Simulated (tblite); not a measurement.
# How the settings of tblite move a run on HgI

Simulated with tblite 0.8.0. This is a test of settings. The cell began as a measured structure and was relaxed with r2SCAN+rVV10 in plane waves (unnamed code). All runs are without spin polarisation.

It is tetragonal, I4/mmm (No. 139); a = 4.890 Å, c = 11.753 Å in the conventional setting, 35.13 Å³ an atom. Around Hg lie 1 Hg at 2.61 Å and 1 I at 2.77 Å; around I lie 1 Hg at 2.77 Å.

The base run uses GFN2-xTB on a cluster of 32 atoms.

```python
import json
from ase import Atoms
from ase.build import make_supercell
from ase.units import Bohr, GPa, Hartree
from tblite.interface import Calculator

atoms = Atoms(['Hg', 'Hg', 'I', 'I'],
              cell=[[-2.44504419, 2.44504419, 5.8763563], [2.44504419, -2.44504419, 5.8763563], [2.44504419, 2.44504419, -5.8763563]],
              scaled_positions=[[0.111149855, 0.111149855, 0.0], [0.888850145, 0.888850145, 0.0], [0.346694707, 0.346694707, 0.0], [0.653305293, 0.653305293, 0.0]],
              pbc=True)
cluster = make_supercell(atoms, [[0, 2, 2], [2, 0, 2], [1, 1, 0]])
calc = Calculator('GFN2-xTB', cluster.numbers, cluster.positions / Bohr, lattice=cluster.cell[:] / Bohr, periodic=cluster.pbc)
calc.set('temperature', 0.02 / Hartree)
calc.set('max-iter', 150)
res = calc.singlepoint()
levels = res.get('orbital-energies') * Hartree
nv = round(res.get('orbital-occupations').sum() / 2)
cells = len(cluster) // len(atoms)
out = {'energy_per_cell': res.get('energy') * Hartree / cells, 'homo': levels[nv - 1], 'lumo': levels[nv],
       'stress': (-res.get('virial') * Hartree / cluster.get_volume() / GPa).tolist(), 'charges': res.get('charges')[:len(atoms)].tolist(), 'electrons': 2 * nv / cells}
json.dump(out, open('results.json', 'w'))
for key, value in out.items():
    print(key, value)
```

Command: `python run.py`. It took 1.9 s on 1 thread of Arm Neoverse V1 (shared host), peak memory 0.095 GiB.

It converged with a gap of 2.52 eV and a pressure of 5.52 GPa (positive in compression). xTB was fitted to molecules, so gaps, charges and pressures of solids can be far off.

Each further run moved one setting: temperature (electronic temperature in eV); method (Hamiltonian); max-iter (limit on cycles); cluster (size of the cluster in conventional cells). Changes are from the base run, which isn't itself converged in every setting; energies of another Hamiltonian, functional, basis or charge aren't compared, and those at a high electronic temperature are mostly its entropy term.

```tsv
setting	how it ended	gap change (eV)	energy change (meV/atom)	pressure change (GPa)	time (s)
temperature = 0.3	converged	0.00	-2.2	0.06	1.9
method = IPEA1-xTB	converged	1.93	–	-8.74	1
temperature = 0.001	converged	0.00	0.0	0.00	1.9
max-iter = 5 (poor on purpose)	not converged	–	–	–	1.9
cluster = 1x1x1 (poor on purpose)	converged	0.81	156.0	2.99	1
cluster = 3x3x2	converged	-0.67	104.2	0.71	11
```

temperature = 0.001 changes nothing that matters here. With max-iter = 5 the cycle ended unconverged.

The end of the log, shortened, for max-iter = 5:

```
------------------------------------------------------------
  cycle        total energy    energy error   density error
------------------------------------------------------------
      1     -74.48783921148  -7.4596343E+01   4.7704216E-01
      2     -75.08896509478  -6.0112588E-01   2.2878969E-01
      3     -75.14917178419  -6.0206689E-02   7.5639366E-02
      4     -75.15270816943  -3.5363852E-03   3.8814848E-02
      5     -75.15453618290  -1.8280135E-03   2.8906631E-02
------------------------------------------------------------
 total:                                   1.211 sec
tblite.exceptions.TBLiteRuntimeError: SCF not converged in 5 cycles
```

Spin-orbit coupling is left out; in compounds of Pb, Bi, Tl or Hg it can lower a gap by up to about 1 eV, split its edges or invert the bands.
